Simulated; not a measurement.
# Ta: a jump of Mo

These are results of DFT PBE, scalar-relativistic, plane waves, PAW, not measurements. (420 eV cutoff, 4×4×4 k-mesh, shifted by half a step, Gaussian smearing of 0.10 eV, no spin polarisation)

In a supercell of 16 host sites, Mo trades places with a neighbouring Ta vacancy, moving 3.06 Å between the relaxed ends. Climbing-image nudged elastic band at fixed cell with images 0 (start) to 6 (end), the path measured over all atoms, converged to 0.05 eV/Å; the order of the saddle wasn't checked, and the small cell leaves errors of about a tenth of an eV.

Spin-orbit coupling is left out, which matters for the bands and energies of heavy elements.

Start:

```yaml
crystal:
  lattice:
    - [6.63812, 0.00000, 0.00000]
    - [0.00000, 6.63812, 0.00000]
    - [0.00000, 0.00000, 6.63812]
  atoms:
    - { symbol: Mo, position: [0.99202, 0.99202, 0.99202] }
    - { symbol: Ta, position: [0.49889, 0.00378, 0.00378] }
    - { symbol: Ta, position: [0.00378, 0.49889, 0.00378] }
    - { symbol: Ta, position: [0.00378, 0.00378, 0.49889] }
    - { symbol: Ta, position: [0.49947, 0.49947, 0.00731] }
    - { symbol: Ta, position: [0.49947, 0.00731, 0.49947] }
    - { symbol: Ta, position: [0.75965, 0.24524, 0.24524] }
    - { symbol: Ta, position: [0.00731, 0.49947, 0.49947] }
    - { symbol: Ta, position: [0.24524, 0.75965, 0.24524] }
    - { symbol: Ta, position: [0.24524, 0.24524, 0.75965] }
    - { symbol: Ta, position: [0.49280, 0.49280, 0.49280] }
    - { symbol: Ta, position: [0.75235, 0.75235, 0.24776] }
    - { symbol: Ta, position: [0.75235, 0.24776, 0.75235] }
    - { symbol: Ta, position: [0.24776, 0.75235, 0.75235] }
    - { symbol: Ta, position: [0.74987, 0.74987, 0.74987] }
```

Atom 1 jumps to (1.713, 1.713, 1.713) Å.

Give the energy along the band and the structure at its top.

```tsv
image	path (Å)	E − E(0) (eV)	Mo x (Å)	Mo y (Å)	Mo z (Å)	force on Mo (eV/Å)
0	0.00	0.000	-0.053	-0.053	-0.053	0.03
1	0.51	0.416	0.229	0.229	0.229	1.26
2	1.02	0.887	0.528	0.528	0.528	0.52
3	1.53	1.113	0.830	0.830	0.830	0.00
4	2.04	0.887	1.131	1.131	1.131	0.52
5	2.56	0.416	1.431	1.431	1.431	1.26
6	3.07	0.000	1.713	1.713	1.713	0.03
```

Barrier 1.11 eV. Image 3:
```yaml
crystal:
  lattice:
    - [6.63812, 0.00000, 0.00000]
    - [0.00000, 6.63812, 0.00000]
    - [0.00000, 0.00000, 6.63812]
  atoms:
    - { symbol: Mo, position: [0.12500, 0.12500, 0.12500] }
    - { symbol: Ta, position: [0.50072, 0.99914, 0.99914] }
    - { symbol: Ta, position: [0.99914, 0.50072, 0.99914] }
    - { symbol: Ta, position: [0.99914, 0.99914, 0.50072] }
    - { symbol: Ta, position: [0.50111, 0.50111, 0.99640] }
    - { symbol: Ta, position: [0.50111, 0.99640, 0.50111] }
    - { symbol: Ta, position: [0.74928, 0.25086, 0.25086] }
    - { symbol: Ta, position: [0.99640, 0.50111, 0.50111] }
    - { symbol: Ta, position: [0.25086, 0.74928, 0.25086] }
    - { symbol: Ta, position: [0.25086, 0.25086, 0.74928] }
    - { symbol: Ta, position: [0.49462, 0.49462, 0.49462] }
    - { symbol: Ta, position: [0.74889, 0.74889, 0.25360] }
    - { symbol: Ta, position: [0.74889, 0.25360, 0.74889] }
    - { symbol: Ta, position: [0.25360, 0.74889, 0.74889] }
    - { symbol: Ta, position: [0.75538, 0.75538, 0.75538] }
```

Cost: 1 run of about 53 core-minutes, on Arm Neoverse V2 (shared hosts).